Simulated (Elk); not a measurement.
An Elk run on Li with settings drawn from a wide range, so not all are converged; totals and levels move with the basis, and no second program has checked them. These are results of DFT, revPBE, all-electron APW+lo, Dirac cores, scalar-relativistic bands in Elk 11.2.3 with local patches, not measurements. Elk's input is in atomic units.

Command: `OMP_NUM_THREADS=1 elk` The run took about 31 s on 1 thread of a shared machine.

```
tasks
  0
  110
  115
  10

xctype
  21

rgkmax
  6

gmaxvr
  16

lmaxapw
  9

lmaxo
  8

lmaxi
  4

nrmtscf
  2.5

nempty
  4

epspot
  1e-06

epsengy
  0.0001

maxscl
  60

swidth
  0.0005

stype
  3

lradstp
  4

mixtype
  3

hmaxvr
  6

tforce
  .true.

sppath
  './'

avec
  5.62014171386 0.00000000000 0.00000000000
  -2.81007085693 4.86718549706 0.00000000000
  0.00000000000 0.00000000000 9.52286351689

atoms
  1
  'Li.in'
  2
  0.333333333333 0.666666666667 0.250000000000   0.000 0.000 0.000
  0.666666666667 0.333333333333 0.750000000000   0.000 0.000 0.000

ngridk
  13 13 7

wplot
  120 100 1
  -0.55 0.3
```

Muffin-tin radii in the species files: Li 1.80 bohr.

Structure from Materials Project entry mp-10173 (possibly hypothetical), not relaxed further. The listed cell was then made from it by scaling, straining or moving an atom.

Task: What does the run give?

Result: It converged; total energy -15.0852 Ha, charge error 0.0000 e; sphere charges Li1 2.12, Li2 2.12 e; gap none; 16 SCF iterations.
